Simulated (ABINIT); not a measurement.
SnSb:

```
Sb Sn
1.0
     3.73501    0.00000    0.00000
     0.00000    3.73501    0.00000
     0.00000    0.00000    3.73501
Sb Sn
1 1
Direct
  0.00000 0.00000 0.00000
  0.50000 0.50000 0.50000
```

Measurements of this composition are mostly on another form, of space group No. 166.

The cell isn't the ideal one: cell relaxed at zero pressure by an earlier run.

Base run:

| Item | Value |
| --- | --- |
| Program | ABINIT 10.8.3 (patched build) |
| Functional | AM05 |
| Potentials or basis | PseudoDojo NC SR PBEsol v0.4.1 standard |
| Cutoff | 1088 eV |
| k mesh | 8 × 8 × 8, shifted |
| Occupations | fermi-dirac, width 0.05 eV |
| Spin | no spin polarisation |

Its results: pressure -0.5 GPa.

The run is repeated on the same cell with these changes: k mesh from 8 × 8 × 8, shifted to 5 × 5 × 5. What comes out?

Pressure -0.1 GPa.

Caveats: the potentials were made for another functional, which shifts forces and pressure.

Of two timed runs behind this (inputs of 2 atoms), the shorter took 23 s of wall time and the longer 2.3 min, on one thread of Arm Neoverse V2. Of these: AM05 single point, 23 s. The hosts were shared, so the times are rough.
